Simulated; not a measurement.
**MgB2: the effect of target pressure**

Crystal: MgB2.

```
CELL_PARAMETERS angstrom
3.08500 0.00000 0.00000
-1.54250 2.67169 0.00000
0.00000 0.00000 3.52300
ATOMIC_POSITIONS crystal
Mg 0.00000 0.00000 0.00000
B 0.66667 0.33333 0.50000
B 0.33333 0.66667 0.50000
```

Alike in all runs:

* Program: an electronic-structure code
* Task: relaxation of cell and atoms
* Functional: PBE
* Potentials or basis: built-in PAW
* Cutoff: 420 eV (not typed: the program's choice for these potentials)
* k mesh: 10 × 10 × 8
* Occupations: fermi-dirac, width 0.05 eV
* Spin: no spin polarisation

Each run relaxes the cell or the atoms first.

```csv
target pressure,relaxed volume (Å³/atom)
0 GPa,9.62
2 GPa,9.49
5 GPa,9.31
10 GPa,?
20 GPa,8.58
30 GPa,8.21
```

Q: What does the run with target pressure 10 GPa give?

A: Relaxed volume 9.03 Å³/atom.

Worked out: In Murnaghan's law V^(-B') rises as a straight line in P. The other rows fit best with B' = 3.3, V0 = 9.62 Å³/atom and B0 = 144 GPa, which gives 9.04 Å³/atom at 10 GPa, against the run's 9.03.

Caveats: the plane-wave basis is chosen anew once the cell has moved, so the energies of steps on either side of that aren't comparable; the volume moved by over 15 % (some runs).

Run times: 6 timed runs behind this (PBE cell relaxation; inputs of 3 atoms) took 3.5 to 7.9 s of wall time each (median 5.1 s), on 2 threads of Arm Neoverse V1. Launch command: `dft run input.yaml --threads 2 --pin off --max-ram 5632MiB --backend cpu --events-out ev --progress --plain --runs-dir out`. The hosts were shared with other jobs. The program was a development build.
